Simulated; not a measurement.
# CsMg3 (Pmm2): further runs

Runs on CsMg3. Level: PBE. Tasks: single point.

Program: an electronic-structure code. These are calculated values, not measurements. Logs are shortened: lines on timing, memory, paths and dates and some standing lists are left out, and cuts for length are marked.

### 1 The cell of the first run

The structure is orthorhombic, space group Pmm2 (No. 25). The conventional cell has a = 3.790 Å, b = 4.950 Å, c = 8.435 Å, α = 90.00°, β = 90.00°, γ = 90.00°. Cs (site symmetry mm2) is surrounded by 2 Cs at 3.79 Å and 6 Mg at 4.08 to 4.11 Å. Mg (site symmetry mm2) is surrounded by 6 Mg at 3.16 to 3.20 Å. Mg (site symmetry mm2) is surrounded by 4 Mg at 3.07 to 3.16 Å. Around Mg (site symmetry mm2) lie 6 Mg at 3.07 to 3.20 Å.

The cell comes from a database or a generator and needn't be the stable form of this composition.

### 2 Single point, PBE (strained by +1 %)

input.yaml

```yaml
crystal:
  lattice:
    - [3.79013004, 0.0, 0.0]
    - [0.0, 4.94976457, 0.0]
    - [0.0, 0.0, 8.434517]
  atoms:
    - { symbol: Cs, position: [0.5, 0.0, 0.137593] }
    - { symbol: Mg, position: [0.5, 0.5, 0.749038] }
    - { symbol: Mg, position: [0.0, 0.5, 0.44918] }
    - { symbol: Mg, position: [0.0, 0.0, 0.664189] }
hamiltonian:
  xc: pbe
  pseudopotentials: { kind: paw }
kpoints:
  mp_grid: { grid: [5, 5, 3] }
scf:
  occupations: { method: fermi_dirac, width: 0.05 }
output:
  forces: true
  stress: true
  eigenvalues: true
  write_density: true
  write_potential: true
  elf: true
  volumetric_format: npy
```

Potentials or basis: built-in PAW.

Launch:

```sh
dft run input.yaml --threads 2 --pin off --max-ram 5632MiB --backend cpu --events-out ev --progress --plain --runs-dir out
```

The program printed:

```text
Warning: RAYON_NUM_THREADS=2 ignored (pool sized by the plan → 2); use --threads N
Engine: dft, aarch64-unknown-linux-gnu
Pseudopotentials: kind: paw
Pseudopotential: Cs, paw, valence charge 9, recommended cutoff 420 eV (normal), Cs.paw
Pseudopotential: Mg, paw, valence charge 10, recommended cutoff 420 eV (normal), Mg.paw
Functional definition: PBE
  parameter kappa = 0.804
  parameter beta = 0.06672455060314922
  exchange = pbe_x(kappa = kappa, mu = beta*pi^2/3)
  correlation = pbe_c(beta = beta)
Crystal: 4 atoms, lattice volume = 158.234 Å³
Basis set: ecut = 420 eV, 3105 PW (Γ), exchange–correlation on 54×72×120 points (8 copies of the dense FFT grid, shifted against one another)
Bands: 24, of which v1, the nominal top of the filled ones, is band 20 counted from 1 (19 counted from 0)
Symmetry: 4 space group operations
Space group: Pmm2 (ITA 25), of the structure as read, at distance tolerance 5.4e-5 Å
k-points: 18 of 75 (time reversal used)
Non-local potential: Cs, projectors of the file, l = 0: 3, l = 1: 2, l = 2: 2, l = 3: 2
Non-local potential: Mg, projectors of the file, l = 0: 3, l = 1: 2, l = 2: 1
PAW form: soft (Blöchl's): semilocal exchange-correlation on the pseudo side does not see the compensation charge
PAW one-centre angular grid: Cs, 194 points (default); XC on 64 Gauss nodes
PAW one-centre angular grid: Mg, 110 points (default); XC on 64 Gauss nodes
Initial density: superposition of atomic densities (neutral atoms: chi_scale 0, normalization atom), corrected by the library's trained network
Initial wavefunctions: pseudopotential atomic-orbital guess
Functional: x = pbe(κ = 0.804, μ = 0.2195149727645171), c = pbe(β = 0.06672455060314922)
SCF iter   1: F=—  HF=-11441.234888 eV  |F-HF|=—  |Δ(HF+E_count)|=         —  Δρ=1.92e-3  dr2=6.08e-2  ethr=1.77e-3  ⟨swp⟩=6.9  Hψ=2119  notcnv=0
preconditioner: auto → Kerker (q_TF=auto, 2.160 Å⁻¹)  [metal: Δε(μ)=0.023 eV  Ē_g=6.986 eV  σ=0.050 eV  W_gap=0.11  n_scr=24 (ndim 8)  ℏωp=10.3 eV  f_vac=0.000  D(μ)=2.77/eV (n_scr^D=12)]
SCF iter   2: F=—  HF=-11441.230106 eV  |F-HF|=—  |Δ(HF+E_count)|=   4.78e-3  Δρ=1.35e-3  dr2=3.13e-2  ethr=1.56e-4  ⟨swp⟩=1.2  Hψ=580  notcnv=0
SCF iter   3: F=—  HF=-11441.225569 eV  |F-HF|=—  |Δ(HF+E_count)|=   4.54e-3  Δρ=7.98e-4  dr2=4.26e-3  ethr=8.02e-5  ⟨swp⟩=1.9  Hψ=501  notcnv=0
SCF iter   4: F=—  HF=-11441.224566 eV  |F-HF|=—  |Δ(HF+E_count)|=   1.00e-3  Δρ=3.84e-4  dr2=5.42e-4  ethr=1.09e-5  ⟨swp⟩=2.7  Hψ=649  notcnv=0
SCF iter   5: F=—  HF=-11441.224487 eV  |F-HF|=—  |Δ(HF+E_count)|=   7.87e-5  Δρ=2.46e-4  dr2=5.90e-5  ethr=1.39e-6  ⟨swp⟩=2.0  Hψ=784  notcnv=0
SCF iter   6: F=—  HF=-11441.224375 eV  |F-HF|=—  |Δ(HF+E_count)|=   1.12e-4  Δρ=7.83e-5  dr2=7.32e-6  ethr=1.51e-7  ⟨swp⟩=2.0  Hψ=771  notcnv=0
SCF iter   7: F=—  HF=-11441.224372 eV  |F-HF|=—  |Δ(HF+E_count)|=   3.11e-6  Δρ=1.17e-5  dr2=2.96e-7  ethr=1.88e-8  ⟨swp⟩=2.0  Hψ=788  notcnv=0
SCF iter   8: F=-11441.224372 eV  HF=-11441.224372 eV  |F-HF|=5.98e-9  |Δ(HF+E_count)|=   4.55e-8  Δρ=3.42e-6  dr2=1.48e-8  ethr=2.56e-10  ⟨swp⟩=11.0  Hψ=3187  notcnv=0
SCF 1 converged in 8 iterations: F = -11441.224372 eV  dr2 = 1.48e-8
SCF converged after 8 iterations
Free energy (F): -11441.224372 eV
Harris-Foulkes:  -11441.224372 eV  (|F-HF|=5.98e-9)
Internal energy: -11441.199734 eV  (E = F + TS)
E sigma→0 (E₀):  -11441.212053 eV
Entropy (-TS):   -0.024638 eV (-6.160 meV/atom)
Fermi energy:    4.125622 eV
--- Per-component energies (eV) ---
  E_band       = -1195.119170
  E_kinetic    = 363.734146
  E_local      = -6169.388535  (includes V_loc(G=0)·N_el)
  E_nonlocal   = 318.641214
  E_hartree    = 2316.514515
  E_xc         = -256.776113
  E_vxc        = -232.788879  (∫ρ·V_xc dr)
  E_paw        = -5945.613281  (= ΣΔE_a)
  E_vpaw       = -108.343033  (= ΣTr[D̂ρ^β])
  E_aug_tail   = -0.000011  (compensation charges beyond the density's cutoff)
  E_ewald      = -2068.311669
  E_smearing   = -0.024638  (= −TS)
  E_closure    = 0.000000  (closes the sum)
  Σ components = -11441.224372   (vs F -11441.224372, Δ=0.00e0)
--- Forces (eV/Å), atoms counted from 1 ---
  atom   1  Cs     0.00000000     0.00000000    -0.00716000
  atom   2  Mg     0.00000000     0.00000000    -0.07748569
  atom   3  Mg     0.00000000     0.00000000     0.01398991
  atom   4  Mg     0.00000000     0.00000000     0.07067489
  max |Σ_I F_I| component: 1.91e-5 eV/Å
--- Stress (GPa, compression-positive) ---
       -1.249272       0.000000       0.000000
        0.000000       0.465723       0.000000
        0.000000       0.000000      -0.148092
  P = ⅓ Tr σ = -0.3105 GPa (-3.105 kbar)
--- Band table (eV; the first three rows and the last of 18) ---
  k-point 0: bands = ["-72.2624", "-72.1986", "-72.1842", "-39.0430", "-39.0138", "-38.9998", "-38.9609", "-38.9577", "-38.9515", "-38.9480", "-38.9421", "-38.9242", "-19.1959", "-6.0213", "-5.9462", "-5.3599", "-1.3252", "1.8656", "2.9452", "4.2715", "5.0110", "6.0213", "6.1638", "6.8228"]
  k-point 1: bands = ["-72.2624", "-72.1986", "-72.1842", "-39.0430", "-39.0138", "-38.9998", "-38.9609", "-38.9577", "-38.9515", "-38.9480", "-38.9421", "-38.9242", "-19.1959", "-6.0256", "-5.9462", "-5.3599", "-1.2202", "1.2679", "3.8866", "4.1812", "5.2134", "5.5253", "5.9156", "6.6928"]
  k-point 2: bands = ["-72.2624", "-72.1986", "-72.1842", "-39.0430", "-39.0135", "-38.9997", "-38.9610", "-38.9586", "-38.9515", "-38.9469", "-38.9423", "-38.9247", "-19.1929", "-6.0282", "-6.0076", "-5.3560", "-1.0772", "1.9560", "2.6212", "3.3305", "5.0512", "5.9123", "6.5992", "7.5945"]
  k-point 17: bands = ["-72.2623", "-72.1985", "-72.1842", "-39.0427", "-39.0135", "-39.0024", "-38.9605", "-38.9595", "-38.9530", "-38.9453", "-38.9435", "-38.9250", "-19.0385", "-6.6926", "-5.9261", "-5.7774", "1.2166", "2.5669", "3.1888", "3.5582", "4.3933", "4.9015", "5.2493", "6.0169"]
```

Wall time 5.4 s (2 threads of Arm Neoverse V1, shared host); peak memory 0.34 GiB.

What came out:

```yaml
Free_energy: -11441.2244 eV
Pressure: -0.3 GPa
Largest_force: 0.077 eV/Å
Band_gap_on_the_k_mesh: none (metal or under the smearing width)
```

Forces in eV/Å, atoms in the order of the input:
```
Cs   0.000  0.000 -0.007
Mg   0.000  0.000 -0.077
Mg   0.000  0.000  0.014
Mg   0.000  0.000  0.071
```

The run has no spin-orbit coupling, so splittings on Cs are missing.

### 3 Single point, PBE (strained by +2 %)

Edit input.yaml of step 2 so:

```diff
@@ -2,4 +2,4 @@
   lattice:
-    - [3.79013004, 0.0, 0.0]
-    - [0.0, 4.94976457, 0.0]
+    - [3.82765608, 0.0, 0.0]
+    - [0.0, 4.99877214, 0.0]
     - [0.0, 0.0, 8.434517]
@@ -21,5 +21 @@
   eigenvalues: true
-  write_density: true
-  write_potential: true
-  elf: true
-  volumetric_format: npy
```

Potentials or basis: built-in PAW.

Launch:

```sh
dft run input.yaml --threads 2 --pin off --max-ram 5632MiB --backend cpu --events-out ev --progress --plain --runs-dir out
```

Run time: 3.9 s. Hardware: 2 threads of Arm Neoverse V1, shared host; peak memory 0.34 GiB.

It converged, with:

| Item | Value |
| --- | --- |
| Free energy | -11441.2143 eV |
| Pressure | -0.5 GPa |
| Largest force | 0.109 eV/Å |
| Band gap on the k mesh | none (metal or under the smearing width) |

Forces in eV/Å, atoms in the order of the input:
```
Cs   0.000  0.000  0.001
Mg   0.000  0.000 -0.109
Mg   0.000  0.000  0.052
Mg   0.000  0.000  0.056
```

Stress tensor (GPa, compression positive):
```
-1.44  0.00  0.00
 0.00  0.19  0.00
 0.00  0.00 -0.39
```

Levels at points of the mesh, in eV from the Fermi level:
```
           k point  band 16  band 17  band 18  band 19  band 20  band 21  band 22  band 23
(0.00, 0.00, 0.00)    -9.53    -5.38    -2.22    -1.15     0.13     0.84     1.90     2.01
```

Spin-orbit coupling is left out, which matters for the levels of Cs.

### 4 Single point, PBE (strained by +4 %)

Edit input.yaml of step 3 so:

```diff
@@ -2,4 +2,4 @@
   lattice:
-    - [3.82765608, 0.0, 0.0]
-    - [0.0, 4.99877214, 0.0]
+    - [3.90270816, 0.0, 0.0]
+    - [0.0, 5.09678728, 0.0]
     - [0.0, 0.0, 8.434517]
@@ -21 +21,5 @@
   eigenvalues: true
+  write_density: true
+  write_potential: true
+  elf: true
+  volumetric_format: npy
```

Potentials or basis: built-in PAW.

Launch:

```sh
dft run input.yaml --threads 2 --pin off --max-ram 5632MiB --backend cpu --events-out ev --progress --plain --runs-dir out
```

The program printed:

```text
Warning: RAYON_NUM_THREADS=2 ignored (pool sized by the plan → 2); use --threads N
Engine: dft, aarch64-unknown-linux-gnu
Pseudopotentials: kind: paw
Pseudopotential: Cs, paw, valence charge 9, recommended cutoff 420 eV (normal), Cs.paw
Pseudopotential: Mg, paw, valence charge 10, recommended cutoff 420 eV (normal), Mg.paw
Functional definition: PBE
  parameter kappa = 0.804
  parameter beta = 0.06672455060314922
  exchange = pbe_x(kappa = kappa, mu = beta*pi^2/3)
  correlation = pbe_c(beta = beta)
[... 45 lines left out ...]
  E_closure    = -0.000000  (closes the sum)
  Σ components = -11441.180777   (vs F -11441.180777, Δ=0.00e0)
--- Forces (eV/Å), atoms counted from 1 ---
  atom   1  Cs     0.00000000    -0.00000000     0.01520644
  atom   2  Mg    -0.00000000     0.00000000    -0.15783326
  atom   3  Mg    -0.00000000     0.00000000     0.11402260
  atom   4  Mg    -0.00000000     0.00000000     0.02860335
  max |Σ_I F_I| component: 8.62e-7 eV/Å
--- Stress (GPa, compression-positive) ---
       -1.777590       0.000000      -0.000000
        0.000000      -0.317755       0.000000
       -0.000000       0.000000      -0.759399
  P = ⅓ Tr σ = -0.9516 GPa (-9.516 kbar)
--- Band table (eV; the first three rows and the last of 18) ---
  k-point 0: bands = ["-72.7097", "-72.6366", "-72.6311", "-39.4903", "-39.4602", "-39.4482", "-39.4050", "-39.3978", "-39.3917", "-39.3888", "-39.3875", "-39.3712", "-19.5583", "-6.3746", "-6.3254", "-5.8637", "-1.4923", "1.6043", "2.6619", "3.8470", "4.5052", "5.6675", "5.7184", "6.5505"]
  k-point 1: bands = ["-72.7097", "-72.6366", "-72.6311", "-39.4903", "-39.4602", "-39.4482", "-39.4050", "-39.3978", "-39.3917", "-39.3888", "-39.3875", "-39.3712", "-19.5583", "-6.3781", "-6.3254", "-5.8636", "-1.3905", "1.0159", "3.6018", "3.7581", "4.7076", "5.2112", "5.5295", "6.2277"]
  k-point 2: bands = ["-72.7097", "-72.6366", "-72.6312", "-39.4903", "-39.4601", "-39.4481", "-39.4053", "-39.3978", "-39.3927", "-39.3875", "-39.3871", "-39.3718", "-19.5563", "-6.3875", "-6.3645", "-5.8606", "-1.2593", "1.6806", "2.2628", "3.0139", "4.6873", "5.5084", "6.2771", "7.0547"]
  k-point 17: bands = ["-72.7096", "-72.6365", "-72.6312", "-39.4901", "-39.4601", "-39.4497", "-39.4056", "-39.3987", "-39.3933", "-39.3886", "-39.3850", "-39.3726", "-19.4416", "-6.9523", "-6.3045", "-6.1827", "0.8995", "2.1862", "2.7545", "3.2260", "3.9825", "4.5263", "4.8254", "5.6536"]
```

v_z.tsv:

```text
# z_ang	v_es[eV]	v_tot[eV]
# format = dft-planar-average/11
# xc	pbe
# density_cutoff_ev	1680
# datasets	Cs=:simpson_from_first_knot:soft	Mg=:simpson_from_first_knot:soft
# lattice	3.902708160	0.000000000	0.000000000
# lattice	0.000000000	5.096787280	0.000000000
# lattice	0.000000000	0.000000000	8.434517000
# sites	4
# site	55	1.951354080	0.000000000	1.160530498
# site	12	1.951354080	2.548393640	6.317773745
# site	12	0.000000000	2.548393640	3.788616346
# site	12	0.000000000	0.000000000	5.602113412
0.000000	4.129361e0	-1.507748e0
0.140575	3.248145e0	-2.756278e0
0.281151	2.145146e0	-4.284149e0
0.421726	1.047760e0	-5.839048e0
0.562301	1.336325e-1	-7.229324e0
0.702876	-5.429723e-1	-8.359621e0
[... 52 lines left out ...]
8.153366	5.146560e0	-6.687213e-2
8.293942	4.727856e0	-6.392897e-1
```

It took 5.2 s on 2 threads of Arm Neoverse V1, shared host; peak memory 0.35 GiB.

Results:

* Free energy: -11441.1808 eV
* Pressure: -1.0 GPa
* Largest force: 0.158 eV/Å
* Band gap on the k mesh: none (metal or under the smearing width)

Forces on the atoms (eV/Å):
```
Cs   0.000  0.000  0.015
Mg   0.000  0.000 -0.158
Mg   0.000  0.000  0.114
Mg   0.000  0.000  0.029
```

Levels at points of the mesh, in eV from the Fermi level:
```csv
k point,band 16,band 17,band 18,band 19,band 20,band 21,band 22,band 23
"(0.00, 0.00, 0.00)",-9.61,-5.24,-2.15,-1.09,0.10,0.76,1.92,1.97
```

### 5 The runs side by side

```tsv
cell	gap on the mesh (eV)	pressure (GPa)	largest force (eV/Å)
strained by +1 %	none	-0.3	0.08
strained by +2 %	none	-0.5	0.11
strained by +4 %	none	-1.0	0.16
```

Alike in all rows: task single point; level PBE; potentials or basis built-in PAW; no spin polarisation; k mesh 5 × 5 × 3; cutoff (eV) 420; smearing fermi-dirac 0.05 eV.

Total energies depend on the potentials used, so only differences within one code and one set of settings carry meaning.
